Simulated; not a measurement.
# AlClO: relaxation and properties, part 3 of 3

Aim: for AlClO, relax cell and atoms, see whether it has a gap, which orbitals make up the states near it and how charge is shared and get the carriers' masses.

DFT r2SCAN, scalar-relativistic, plane waves, PAW.

## (5) Bands, states and charges

Contents of input.yaml:

```yaml
crystal:
  lattice:
    - [3.1484585617, 0.0, 0.0]
    - [0.0, 3.6197370912, 0.0]
    - [0.0, 0.0, 8.0843082186]
  atoms:
    - { symbol: Al, position: [0.0, 0.5, 0.1016488624] }
    - { symbol: Al, position: [0.5, 0.0, 0.8983511376] }
    - { symbol: Cl, position: [0.5, 0.5, 0.3087813146] }
    - { symbol: Cl, position: [0.0, 0.0, 0.6912186854] }
    - { symbol: O, position: [0.5, 0.5, 0.9524621549] }
    - { symbol: O, position: [0.0, 0.0, 0.0475378451] }
basis:
  ecutwfc: 500
kpoints:
  mp_grid: { grid: [8, 6, 4] }
  band_path:
    path:
      - [[0.0, 0.0, 0.0], [0.5, 0.0, 0.0], [0.5, 0.5, 0.0], [0.0, 0.5, 0.0], [0.0, 0.0, 0.0], [0.0, 0.0, 0.5], [0.5, 0.0, 0.5], [0.5, 0.5, 0.5], [0.0, 0.5, 0.5], [0.0, 0.0, 0.5]]
      - [[0.5, 0.0, 0.0], [0.5, 0.0, 0.5]]
      - [[0.0, 0.5, 0.0], [0.0, 0.5, 0.5]]
      - [[0.5, 0.5, 0.0], [0.5, 0.5, 0.5]]
    npoints: 14
hamiltonian:
  xc: r2scan
scf:
  occupations: { method: gaussian, width: 0.02 }
  n_extra_bands: 15
output:
  forces: true
  stress: true
  eigenvalues: true
  populations: true
  dos: { projected: true, de: 0.02, nscf_kmesh: { grid: [12, 9, 6] } }
  bader: true
  write_density: true
  write_potential: true
  elf: true
  volumetric_format: npy
```

Command:

```bash
dft run input.yaml --threads 1 --pin off --max-ram 2560MiB --backend cpu --events-out ev --progress --plain --runs-dir out
```

Standard output:

```text
Warning: RAYON_NUM_THREADS=1 ignored (pool sized by the plan → 1); use --threads N
scf.n_extra_bands = 15 over 16 filled bands (N_el = 32.0): the run solves 31 bands
Engine: dft, aarch64-unknown-linux-gnu
Pseudopotentials: kind: paw
Pseudopotential: Al, paw, valence charge 3, recommended cutoff 500 eV (meta_gga), Al.paw
Pseudopotential: Cl, paw, valence charge 7, recommended cutoff 500 eV (meta_gga), Cl.paw
Pseudopotential: O, paw, valence charge 6, recommended cutoff 500 eV (meta_gga), O.paw
Functional definition: r2SCAN
  parameter k0 = 0.174
  parameter k1 = 0.065
  parameter a1 = 4.9479
  exchange = r2scan_x(k0 = k0, k1 = k1, a1 = a1)
  correlation = r2scan_c
Crystal: 6 atoms, lattice volume = 92.134 Å³
Basis set: ecut = 500 eV, 2351 PW (Γ), exchange–correlation on 96×108×240 points (64 copies of the dense FFT grid, shifted against one another)
Bands: 31, of which v1, the nominal top of the filled ones, is band 16 counted from 1 (15 counted from 0)
Symmetry: 8 space group operations
Space group: Pmmn (ITA 59), of the structure as read, at distance tolerance 4.5e-5 Å
k-points: 60 of 192
Non-local potential: Al, projectors of the file, l = 0: 2, l = 1: 2, l = 2: 1
Non-local potential: Cl, projectors of the file, l = 0: 2, l = 1: 2, l = 2: 2
Non-local potential: O, projectors of the file, l = 0: 2, l = 1: 2, l = 2: 1
PAW form: soft (Blöchl's): semilocal exchange-correlation on the pseudo side does not see the compensation charge
PAW frozen core: Al, regenerated for the run's functional (the file was generated under x = pbe(κ = 0.804, μ = 0.2195149727645171), c = pbe(β = 0.06672455060314922))
PAW frozen core: Cl, regenerated for the run's functional (the file was generated under x = pbe(κ = 0.804, μ = 0.2195149727645171), c = pbe(β = 0.06672455060314922))
PAW frozen core: O, regenerated for the run's functional (the file was generated under x = pbe(κ = 0.804, μ = 0.2195149727645171), c = pbe(β = 0.06672455060314922))
PAW one-centre angular grid: Al, 302 points (default); XC on 160 Gauss nodes
PAW one-centre angular grid: Cl, 302 points (default); XC on 160 Gauss nodes
PAW one-centre angular grid: O, 302 points (default); XC on 160 Gauss nodes
Initial density: superposition of atomic densities (neutral atoms: chi_scale 0, normalization atom), corrected by the library's trained network
Initial wavefunctions: pseudopotential atomic-orbital guess
Functional: x = r2scan, c = r2scan; τ floored in thin density (d = 2e-4 eV/Å³)
SCF iter   1: F=—  HF=-4395.371896 eV  |F-HF|=—  |Δ(HF+E_count)|=         —  Δρ=6.14e-3  dr2=3.14e-2  dr2_τ=2.29e-1  ethr=1.77e-3  ⟨swp⟩=6.4  Hψ=10329  notcnv=0  defer=136
preconditioner: auto → none  [insulator: Δε(μ)=6.556 eV  Ē_g=18.255 eV  σ=0.020 eV  W_gap=1.00  n_scr=16 (ndim 8)  ℏωp=21.9 eV  f_vac=0.078  D(μ)=0.00/eV (n_scr^D=0)  ε∞_Penn≈2.4]
SCF iter   2: F=—  HF=-4395.609177 eV  |F-HF|=—  |Δ(HF+E_count)|=   2.37e-1  Δρ=3.78e-3  dr2=7.02e-3  dr2_τ=6.28e-4  ethr=9.83e-5  ⟨swp⟩=3.0  Hψ=3983  notcnv=0  defer=547
SCF iter   3: F=—  HF=-4395.608894 eV  |F-HF|=—  |Δ(HF+E_count)|=   2.83e-4  Δρ=1.24e-3  dr2=2.32e-3  dr2_τ=1.28e-4  ethr=2.20e-5  ⟨swp⟩=2.6  Hψ=2400  notcnv=0  defer=547
SCF iter   4: F=—  HF=-4395.608479 eV  |F-HF|=—  |Δ(HF+E_count)|=   4.15e-4  Δρ=4.33e-4  dr2=4.03e-4  dr2_τ=3.82e-5  ethr=7.24e-6  ⟨swp⟩=2.2  Hψ=2176  notcnv=0  defer=547
SCF iter   5: F=—  HF=-4395.608386 eV  |F-HF|=—  |Δ(HF+E_count)|=   9.30e-5  Δρ=1.19e-4  dr2=7.19e-6  dr2_τ=8.49e-7  ethr=1.26e-6  ⟨swp⟩=2.4  Hψ=1887  notcnv=0  defer=547
SCF iter   6: F=—  HF=-4395.608386 eV  |F-HF|=—  |Δ(HF+E_count)|=   3.12e-7  Δρ=5.01e-5  dr2=2.11e-6  dr2_τ=9.94e-8  ethr=2.25e-8  ⟨swp⟩=2.0  Hψ=2238  notcnv=0  defer=547
SCF iter   7: F=-4395.608386 eV  HF=-4395.608386 eV  |F-HF|=3.45e-8  |Δ(HF+E_count)|=   3.62e-7  Δρ=9.96e-6  dr2=4.10e-8  dr2_τ=1.11e-8  ethr=3.13e-10  ⟨swp⟩=14.9  Hψ=15348  notcnv=0
SCF 1 converged in 7 iterations: F = -4395.608386 eV  dr2 = 4.10e-8
NSCF: frozen V_eff on 172 k-points
NSCF: frozen V_eff on 140 k-points
SCF converged after 7 iterations
Free energy (F): -4395.608386 eV
Harris-Foulkes:  -4395.608386 eV  (|F-HF|=3.45e-8)
Internal energy: -4395.608386 eV  (E = F + TS)
E sigma→0 (E₀):  -4395.608386 eV
Fermi energy:    6.373848 eV
--- Per-component energies (eV) ---
  E_band       = -95.577230
  E_kinetic    = 737.053754
  E_local      = -1878.281379  (includes V_loc(G=0)·N_el)
  E_nonlocal   = 168.003864
  E_hartree    = 735.218858
  E_xc         = -434.072269
  E_vxc        = -551.265140  (∫ρ·V_xc dr)
  E_paw        = -2600.078768  (= ΣΔE_a)
  E_vpaw       = -72.417791  (= ΣTr[D̂ρ^β])
  E_aug_tail   = 0.002158  (compensation charges beyond the density's cutoff)
  E_vtau       = 30.888802  (kinetic-family band-sum trace: ∫τ·v_τ [+ j·A + Jᵃ·Aᵃ] dr)
  E_ewald      = -1122.997694
  E_core_change = -0.456912  (= ΣΔE_core)
  E_smearing   = -0.000000  (= −TS)
  E_closure    = -0.000000  (closes the sum)
  Σ components = -4395.608386   (vs F -4395.608386, Δ=0.00e0)
--- Forces (eV/Å), atoms counted from 1 ---
  atom   1  Al     0.00000000    -0.00000000    -0.00149240
  atom   2  Al     0.00000000     0.00000000     0.00149240
  atom   3  Cl     0.00000000    -0.00000000     0.00183357
  atom   4  Cl     0.00000000     0.00000000    -0.00183357
  atom   5  O      0.00000000     0.00000000     0.00177558
  atom   6  O      0.00000000     0.00000000    -0.00177558
  max |Σ_I F_I| component: 0.00e0 eV/Å
--- Stress (GPa, compression-positive) ---
       -0.003709       0.000000      -0.000000
        0.000000       0.015145       0.000000
       -0.000000       0.000000       0.009691
  P = ⅓ Tr σ = 0.0070 GPa (0.070 kbar)
--- Band table (eV; the first three rows and the last of 60) ---
  k-point 0: bands = ["-17.0405", "-14.4296", "-11.3986", "-11.3509", "-2.9651", "-1.8608", "-1.0079", "-0.0949", "0.6569", "1.0066", "2.1233", "2.5198", "2.5480", "2.7263", "2.7298", "2.7901", "9.6941", "10.9125", "11.7405", "12.6626", "13.5491", "13.9649", "14.8241", "15.0766", "15.0982", "15.4171", "15.7833", "16.2330", "18.2639", "18.6094", "20.5001"]
  k-point 1: bands = ["-17.0403", "-14.4297", "-11.4760", "-11.2698", "-2.9648", "-1.9863", "-1.0076", "0.1546", "0.7325", "1.0005", "2.1173", "2.2775", "2.5447", "2.7096", "2.7248", "2.8020", "10.0103", "10.9135", "11.7704", "12.5558", "13.0992", "14.1102", "14.4040", "14.5490", "15.2208", "16.1048", "16.2111", "16.5205", "18.1880", "18.2764", "20.4125"]
  k-point 2: bands = ["-17.0402", "-14.4298", "-11.5150", "-11.2271", "-2.9645", "-2.0915", "-1.0074", "0.3420", "0.9581", "0.9944", "1.9015", "2.1114", "2.5764", "2.6859", "2.7211", "2.8125", "10.4967", "10.8291", "11.6475", "12.4488", "13.0612", "13.5154", "14.3682", "14.6074", "15.0854", "16.5685", "16.7545", "17.0623", "17.3572", "18.2892", "20.3336"]
  k-point 59: bands = ["-15.4164", "-15.4164", "-10.4743", "-10.4743", "-3.9600", "-3.9600", "-0.7626", "-0.7626", "-0.4454", "-0.4454", "1.4098", "1.4098", "1.9803", "1.9803", "2.2102", "2.2102", "10.9788", "10.9788", "11.5896", "11.5896", "14.2162", "14.2162", "14.8382", "14.8382", "17.7727", "17.7727", "18.8993", "18.8993", "19.4043", "19.4043", "19.8569"]
--- Löwdin populations: 6 sites ---
  site symbol       q [e]
     0     Al      1.7966
     1     Al      1.7966
     2     Cl      7.2064
     3     Cl      7.2064
     4      O      6.8642
     5      O      6.8642
  spilling = 0.008303 (of n_electrons = 32.000000)
--- Bader charges: 6 sites ---
  site symbol  charge [e]  shift [e]
     0     Al      2.5607     0.0014
     1     Al      2.5607     0.0014
     2     Cl     -0.8324     0.0001
     3     Cl     -0.8324     0.0001
     4      O     -1.7283     0.0013
     5      O     -1.7283     0.0013
  estimated error of the sums over rays = 3.4e-4 e
```

It took 2 min on 1 thread of Arm Neoverse V1, shared host; peak memory 0.68 GiB.

Per atom:

```
atom  Löwdin electrons  Bader charge (e)  Bader volume (Å³)
 Al1              1.80             +2.56                3.5
 Al2              1.80             +2.56                3.5
 Cl3              7.21             -0.83               29.6
 Cl4              7.21             -0.83               29.6
  O5              6.86             -1.73               13.0
  O6              6.86             -1.73               13.0
```

The Löwdin counts miss 0.27 of the 32 electrons, which the atomic orbitals do not span, so they are no charges.

bands.tsv at the labelled points (eV, zero at the valence-band top; the bands nearest the gap):

```
point  band 13  band 14  band 15  band 16  band 17  band 18  band 19  band 20
    Γ    -0.52    -0.35    -0.34    -0.28     6.62     7.84     8.67     9.59
    X    -1.13    -1.13    -0.02    -0.02     7.72     7.72    11.02    11.02
    S    -1.05    -1.05    -0.82    -0.82     8.13     8.13     8.19     8.19
    Y    -1.06    -1.06    -0.28    -0.28     8.54     8.54     9.43     9.43
    Γ    -0.52    -0.35    -0.34    -0.28     6.62     7.84     8.67     9.59
    Z    -0.49    -0.39    -0.35    -0.26     7.43     7.76     8.58     9.38
    U    -0.94    -0.94    -0.02    -0.02     7.70     7.70    11.04    11.04
    R    -1.09    -1.09    -0.86    -0.86     7.91     7.91     8.52     8.52
    T    -0.71    -0.71    -0.28    -0.28     8.67     8.67     9.09     9.09
    Z    -0.49    -0.39    -0.35    -0.26     7.43     7.76     8.58     9.38
    X    -1.13    -1.13    -0.02    -0.02     7.72     7.72    11.02    11.02
    U    -0.94    -0.94    -0.02    -0.02     7.70     7.70    11.04    11.04
    Y    -1.06    -1.06    -0.28    -0.28     8.54     8.54     9.43     9.43
    T    -0.71    -0.71    -0.28    -0.28     8.67     8.67     9.09     9.09
    S    -1.05    -1.05    -0.82    -0.82     8.13     8.13     8.19     8.19
    R    -1.09    -1.09    -0.86    -0.86     7.91     7.91     8.52     8.52
```

Highest filled and lowest empty level along the path:

```
distance (1/Å)  highest filled (eV)  lowest empty (eV)
          0.00                -0.28               6.62
          0.29                -0.33               7.36
          0.57                -0.22               8.37
          0.86                -0.04               7.76
          1.12                -0.09               7.73
          1.37                -0.50               7.83
          1.62                -0.81               8.04
          1.87                -0.82               8.13
          2.15                -0.96               8.54
          2.44                -1.05               9.33
          2.72                -0.50               8.74
          2.99                -0.27               8.41
          3.24                -0.29               8.04
          3.48                -0.32               7.08
          3.73                -0.28               6.62
          3.84                -0.28               6.73
          3.95                -0.27               7.02
          4.06                -0.26               7.35
          4.26                -0.36               7.58
          4.55                -0.21               8.08
          4.83                -0.04               7.72
          5.12                -0.02               7.70
          5.37                -0.26               7.66
          5.61                -0.69               7.69
          5.86                -0.86               7.87
          6.13                -0.81               8.01
          6.41                -0.73               8.73
          6.70                -0.64               9.08
          6.98                -0.28               8.67
          7.23                -0.24               8.35
          7.48                -0.24               7.91
          7.73                -0.26               7.50
          7.88                -0.02               7.72
          7.99                -0.02               7.71
          8.10                -0.02               7.71
          8.21                -0.02               7.70
          8.30                -0.28               8.54
          8.41                -0.28               8.58
          8.52                -0.28               8.63
          8.63                -0.28               8.67
          8.71                -0.82               8.15
          8.82                -0.84               8.04
          8.93                -0.86               7.93
```

Counts of states by energy window (eV from the valence-band top), total and by projection:

```csv
from,to,total,Al 3s,Al 3p,Cl 3p,O 2p
-6,-5,1.63,0.14,0.15,0.15,1.10
-5,-4,2.74,0.15,0.33,0.68,1.45
-4,-3,3.21,0.09,0.35,1.10,1.57
-3,-2,3.32,0.05,0.23,1.52,1.42
-2,-1,5.83,0.02,0.18,2.95,2.57
-1,0,5.57,0.01,0.07,4.32,1.10
0,1,0.01,0.00,0.00,0.01,0.00
1,2,0.00,0.00,0.00,0.00,0.00
2,3,0.00,0.00,0.00,0.00,0.00
3,4,0.00,0.00,0.00,0.00,0.00
4,5,0.00,0.00,0.00,0.00,0.00
5,6,0.00,0.00,0.00,0.00,0.00
6,7,0.02,0.01,0.00,0.00,0.00
7,8,0.97,0.41,0.11,0.13,0.04
8,9,2.83,0.80,0.67,0.27,0.11
9,10,3.29,0.44,1.27,0.21,0.13
10,11,3.12,0.15,0.85,0.10,0.11
```

Below -6 eV lie 10 or so more states.

Density in a lattice plane of the grid's cell (edges 3.15 and 8.08 Å, at 0.000 of the third edge), which holds Al and Cl and O.

Ten even steps from '0' (-0.08 e/Å³) to '9' (7.59 e/Å³):
```
1100000001
0000000000
0000000000
1100000001
2210000012
0121000121
1210000012
1100000001
0000000000
0000000000
0000000000
0000000000
0000000000
0000000000
0000000000
0000000000
0000000000
5310000013
9720000027
6410000014
```
Columns run along the first of these edges and rows up along the second, over one cell in 10 and 20 even steps from the bottom left corner. Atoms in the plane (fractional): Al at (0.50, 0.90), Cl at (0.00, 0.69), O at (0.00, 0.05).

ELF in the same plane.

Values, 12 rows by 6 columns:
```
0.37 0.36 0.05 0.01 0.05 0.36
0.58 0.66 0.47 0.02 0.47 0.66
0.66 0.86 0.77 0.15 0.77 0.86
0.42 0.80 0.70 0.05 0.70 0.80
0.90 0.85 0.47 0.02 0.47 0.85
0.42 0.23 0.02 0.00 0.02 0.23
0.00 0.00 0.01 0.01 0.01 0.00
0.00 0.01 0.02 0.03 0.02 0.01
0.02 0.01 0.02 0.02 0.02 0.01
0.66 0.44 0.06 0.01 0.06 0.44
0.56 0.80 0.46 0.04 0.46 0.80
0.71 0.85 0.60 0.05 0.60 0.85
```
Columns run along the first of these edges and rows up along the second, over one cell in 6 and 12 even steps from the bottom left corner. Atoms in the plane (fractional): Al at (0.50, 0.90), Cl at (0.00, 0.69), O at (0.00, 0.05).

Both are smooth fields of the valence electrons: close to the nuclei they are not physical.

Maxima of ELF outside the ion cores: 0.91 beside Cl, off the lines to its neighbours, 0.8 Å from Cl; 0.88 on the Cl–Al line, 0.9 Å from Cl; 0.87 on the O–Al line, 0.7 Å from O.

## (6) Band edges anywhere in the zone

Contents of input.yaml:

```yaml
crystal:
  lattice:
    - [3.1484585617, 0.0, 0.0]
    - [0.0, 3.6197370912, 0.0]
    - [0.0, 0.0, 8.0843082186]
  atoms:
    - { symbol: Al, position: [0.0, 0.5, 0.1016488624] }
    - { symbol: Al, position: [0.5, 0.0, 0.8983511376] }
    - { symbol: Cl, position: [0.5, 0.5, 0.3087813146] }
    - { symbol: Cl, position: [0.0, 0.0, 0.6912186854] }
    - { symbol: O, position: [0.5, 0.5, 0.9524621549] }
    - { symbol: O, position: [0.0, 0.0, 0.0475378451] }
basis:
  ecutwfc: 500
kpoints:
  mp_grid: { grid: [8, 6, 4] }
  band_path: { path: [VBM, CBM], npoints: 2 }
hamiltonian:
  xc: r2scan
scf:
  occupations: { method: gaussian, width: 0.02 }
output:
  forces: false
  stress: false
  eigenvalues: true
checkpoint:
  read: start.run
  write: ck
  compress: false
  write_wavefunctions: false
  write_every: 100000
```

Command:

```bash
dft run input.yaml --threads 1 --pin off --max-ram 2560MiB --backend cpu --events-out ev --progress --plain --runs-dir out
```

Standard output, shortened:

```text
Warning: RAYON_NUM_THREADS=1 ignored (pool sized by the plan → 1); use --threads N
[...]
[... 5 set-up lines as earlier in the session ...]
[...]
Crystal: 6 atoms, lattice volume = 92.134 Å³
[...]
NSCF: frozen V_eff on 50 k-points
NSCF: frozen V_eff on 25 k-points
NSCF: frozen V_eff on 28 k-points
NSCF: frozen V_eff on 10 k-points
NSCF: frozen V_eff on 18 k-points
NSCF: frozen V_eff on 10 k-points
NSCF: frozen V_eff on 11 k-points
NSCF: frozen V_eff on 11 k-points
NSCF: frozen V_eff on 3 k-points
NSCF: frozen V_eff on 3 k-points
SCF converged after 3 iterations
Free energy (F): -4395.608386 eV
[...]
E sigma→0 (E₀):  -4395.608386 eV
Fermi energy:    6.373813 eV
[...]
--- Band table (eV; the first three rows and the last of 60) ---
[... band rows left out ...]
[...]
```

It took 40 s on 1 thread of Arm Neoverse V1, shared host; peak memory 0.5 GiB.

start.run is the saved state of the run that this one goes on from.

## (7) Eigenvalues a small step from each edge

Changes to input.yaml since step 6:

```diff
@@ -16,3 +16,2 @@
   mp_grid: { grid: [8, 6, 4] }
-  band_path: { path: [VBM, CBM], npoints: 2 }
 hamiltonian:
@@ -25,2 +24,35 @@
   eigenvalues: true
+  eigenstates:
+    kpoints:
+      - [0.442708, 0.0, -0.5]
+      - [0.452729855, 0.0, -0.5]
+      - [0.432686145, 0.0, -0.5]
+      - [0.442708, 0.011521981, -0.5]
+      - [0.442708, -0.011521981, -0.5]
+      - [0.442708, 0.0, -0.474266848]
+      - [0.442708, 0.0, -0.525733152]
+      - [0.449794522, 0.008147271, -0.5]
+      - [0.435621478, -0.008147271, -0.5]
+      - [0.449794522, 0.0, -0.481803914]
+      - [0.435621478, 0.0, -0.518196086]
+      - [0.442708, 0.008147271, -0.481803914]
+      - [0.442708, -0.008147271, -0.518196086]
+      - [0.448494121, 0.006652219, -0.485142958]
+      - [0.436921879, -0.006652219, -0.514857042]
+      - [0.0, 0.0, 0.0]
+      - [0.010021855, 0.0, 0.0]
+      - [-0.010021855, 0.0, 0.0]
+      - [0.0, 0.011521981, 0.0]
+      - [0.0, -0.011521981, 0.0]
+      - [0.0, 0.0, 0.025733152]
+      - [0.0, 0.0, -0.025733152]
+      - [0.007086522, 0.008147271, 0.0]
+      - [-0.007086522, -0.008147271, 0.0]
+      - [0.007086522, 0.0, 0.018196086]
+      - [-0.007086522, 0.0, -0.018196086]
+      - [0.0, 0.008147271, 0.018196086]
+      - [0.0, -0.008147271, -0.018196086]
+      - [0.005786121, 0.006652219, 0.014857042]
+      - [-0.005786121, -0.006652219, -0.014857042]
+    e_range: [-8.121804, 8.121804]
 checkpoint:
```

Command:

```bash
dft run input.yaml --threads 1 --pin off --max-ram 2560MiB --backend cpu --events-out ev --progress --plain --runs-dir out
```

Standard output, shortened:

```text
[...]
NSCF: frozen V_eff on 30 k-points
SCF converged after 3 iterations
Free energy (F): -4395.608386 eV
[...]
E sigma→0 (E₀):  -4395.608386 eV
Fermi energy:    6.373813 eV
[...]
--- Band table (eV; the first three rows and the last of 60) ---
  k-point 0: bands = ["-17.0404", "-14.4296", "-11.3986", "-11.3510", "-2.9650", "-1.8607", "-1.0079", "-0.0949", "0.6569", "1.0066", "2.1233", "2.5198", "2.5480", "2.7263", "2.7297", "2.7901", "9.6941", "10.9125", "11.7405", "12.6627", "13.5491", "13.9650"]
[...]
```

Wall time 17 s (1 thread of Arm Neoverse V1, shared host); peak memory 0.5 GiB.

The search puts the valence top at k = (0.443, 0.000, -0.500) and the conduction bottom at (0.000, 0.000, 0.000), 6.62 eV apart.

Curvature masses (electron masses; step 0.02 1/Å; n/a where the band is flat or the point is no extremum):

```
 carrier  band     x     y      z  [110]  [101]  [011]  [111]
    hole    16  2.59  0.82  12.80   1.25   4.31   1.54   1.78
electron    17  0.34  0.46   0.41   0.39   0.38   0.43   0.40
```

## (8) Summary of results

The summary covers parts 1 to 3. Changes of volume or cell count from the first structure of part 1.

| quantity | value |
| --- | --- |
| relaxed cell | a = 3.148 Å, b = 3.620 Å, c = 8.084 Å, α = 90.00°, β = 90.00°, γ = 90.00° |
| space group (0.01 Å) | Pmmn (No. 59) |
| volume | 15.36 Å³/atom |
| formation energy (elements from runs with the same settings, not shown) | -2.63 eV/atom |
| gap | 6.62 eV, indirect on the path |
| Bader charges | Al +2.56, Cl -0.83, O -1.73 e |
| gap over the zone | 6.62 eV, indirect |
| valence top, conduction bottom (fractional k) | (0.443, 0.000, -0.500), (0.000, 0.000, 0.000) |
| hole masses | 0.82 to 12.80 m0 along the directions sampled |
| electron masses | 0.34 to 0.46 m0 along the directions sampled |

**Reading.** The cell shrank by 8.1 % in volume on relaxing. The shape changed too: the edges of the input's cell moved by -12.8, -0.0, +5.4 %. One edge grew alone, across layers that this level holds without a dispersion term. It has a gap of 6.62 eV, with the valence top between Z and U and the conduction bottom at Γ on the path. Of the projected weight, the top eV of the valence band is Cl 3p (78 %), and the lowest eV of the conduction band Al 3s (50 %) and O 2s (16 %). Electron masses come out at 0.34 to 0.46 and hole masses at 0.82 to 12.80 m0. These cover the sampled directions only. Layers here are held mostly by dispersion, which this level lacks, so their spacing and the stiffness across them are unreliable there.
